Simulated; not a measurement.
**ZrO₂: checking dH/dP = V**

Method: DFT PBE, scalar-relativistic, plane waves, PAW. (420 eV cutoff, 8×8×8 k-mesh, Gaussian smearing of 0.02 eV, no spin polarisation)

Starting point, cell and atoms relaxed:

```
CELL_PARAMETERS angstrom
-2.01560 2.01560 5.38020
2.01560 -2.01560 5.38020
2.01560 2.01560 -5.38020
ATOMIC_POSITIONS crystal
Zr 0.00000 0.00000 0.00000
Zr 0.75000 0.25000 0.50000
O 0.79882 0.79882 0.00000
O 0.20118 0.20118 0.00000
O 0.95118 0.45118 0.50000
O 0.54882 0.04882 0.50000
```

Cell and atoms were relaxed at each target pressure within the start's symmetry (I4_1/amd), at zero temperature; other phases can be more stable under pressure. H = E + PV with P the target; E is the free energy at the smearing used, whose derivative the pressure is, per atom and counted from zero pressure.

| P (GPa) | V (Å³/atom) | E − E0 (meV) | H − H0 (meV) |
| --- | --- | --- | --- |
| 0 | 14.572 | 0.0 | 0.0 |
| 1 | 14.486 | 0.3 | 90.7 |
| 4 | 14.248 | 4.0 | 359.7 |
| 12 | 13.684 | 31.8 | 1056.7 |
| 25 | 12.917 | 119.3 | 2134.9 |
| 50 | 11.682 | 405.5 | 4051.2 |
| 90 | 10.161 | 1058.8 | 6766.4 |

**Question.** Thermodynamics gives dH/dP = V along a relaxed path. Integrate V over P by the trapezoid rule and compare with the computed enthalpies.

**Answer.** With 1 eV/Å³ = 160.22 GPa, each step adds the mean volume times ΔP / 160.22:
```tsv
P (GPa)	∫V dP (meV)	H − H0 (meV)	difference (meV)
1	90.7	90.7	0.0
4	359.7	359.7	0.0
12	1057.1	1056.7	0.4
25	2136.3	2134.9	1.4
50	4055.5	4051.2	4.3
90	6782.1	6766.4	15.7
```

V(P) curves upward, so the trapezoid rule runs high; integrating a smooth curve through the same points puts that excess at about 15.9 meV at 90 GPa, against the 15.7 meV found.

**Question.** At 90 GPa, how much of the enthalpy change is stored energy and how much is the PV term?

**Answer.** E rises by 1059 meV/atom and PV is 90 × 10.161 / 160.22 = 5708 meV/atom, so PV makes 84 % of ΔH. So between rival structures at high pressure a small difference in volume can outweigh the difference in energy: 1 % of this volume is worth 57.1 meV/atom at this pressure.

**Question.** What bulk modulus do the lowest pressures give?

**Answer.** From the pressures that the runs reached, -1.02 GPa (14.661 Å³) and 1.02 GPa (14.486 Å³), B = −ΔP/Δln V = 2.04 / 0.0120 = 171 GPa, a mean over that range.

**Question.** The gap is 3.891 eV at -1.02 GPa and 3.916 eV at 1.02 GPa. What pressure coefficient and volume deformation potential follow?

**Answer.** dE_g/dP = 12.5 meV/GPa, and a_V = dE_g/d ln V = −B dE_g/dP = -2.14 eV. If the edges move to other points of the zone within the range, this is a mean of two slopes. Gaps are Kohn–Sham gaps over the whole zone.

This form isn't the usual stable structure of the compound.

Cost: 15 of the runs behind this (inputs of 6 atoms) took 25 s to 2.4 min of wall time each (median 62 s), on one thread of Arm Neoverse V1 or Intel Xeon at 2.5 GHz (Skylake/Cascade Lake). Of these: PBE cell relaxation, 62 s. Launch command: `dft run input.yaml --threads 1 --pin off --max-ram 2560MiB --backend cpu --events-out ev --progress --plain --runs-dir out`. The hosts were shared with other jobs. The program was a development build.
